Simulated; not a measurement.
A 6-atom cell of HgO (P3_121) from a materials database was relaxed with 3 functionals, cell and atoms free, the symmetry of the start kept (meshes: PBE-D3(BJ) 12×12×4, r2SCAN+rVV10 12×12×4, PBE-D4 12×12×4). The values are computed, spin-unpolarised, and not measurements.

The PBE-D3(BJ) result:
```
CELL_PARAMETERS angstrom
3.65942 0.00000 0.00000
-1.82971 3.16915 0.00000
0.00000 0.00000 8.84375
ATOMIC_POSITIONS crystal
Hg 0.23165 0.23165 0.50000
Hg 0.00000 0.76835 0.16667
Hg 0.76835 0.00000 0.83333
O 0.55296 0.55296 0.00000
O 0.00000 0.44704 0.66667
O 0.44704 0.00000 0.33333
```

The symmetry is P3_121 (No. 152, trigonal); conventional cell a = 3.659 Å, c = 8.844 Å, 17.09 Å³ an atom. Hg is surrounded by 2 O at 2.04 Å; O is surrounded by 2 Hg at 2.04 Å.

Problem. How does the cell change with r2SCAN+rVV10?

Solution. a = 3.567 Å, c = 8.743 Å; the volume differs by -6.1 % from PBE-D3(BJ)'s. Around Hg lie 2 O at 2.04 Å; around O lie 2 Hg at 2.04 Å.

Problem. What lattice does PBE-D4 give?

Solution. a = 3.661 Å, c = 8.846 Å; the volume differs by +0.1 % from PBE-D3(BJ)'s. Hg has 2 O at 2.04 Å; O has 2 Hg at 2.04 Å.

Wall times with 6 atoms in the input: PBE band structure, 12 s; PBE-D4 relaxation, 30 s; PBE-D3(BJ) relaxation, 61 s; r2SCAN+rVV10 relaxation, 1.7 min. They ran on 4 threads of Arm Neoverse V1. Each time covers all that its run computed. The hosts were shared, and the program was a development build.
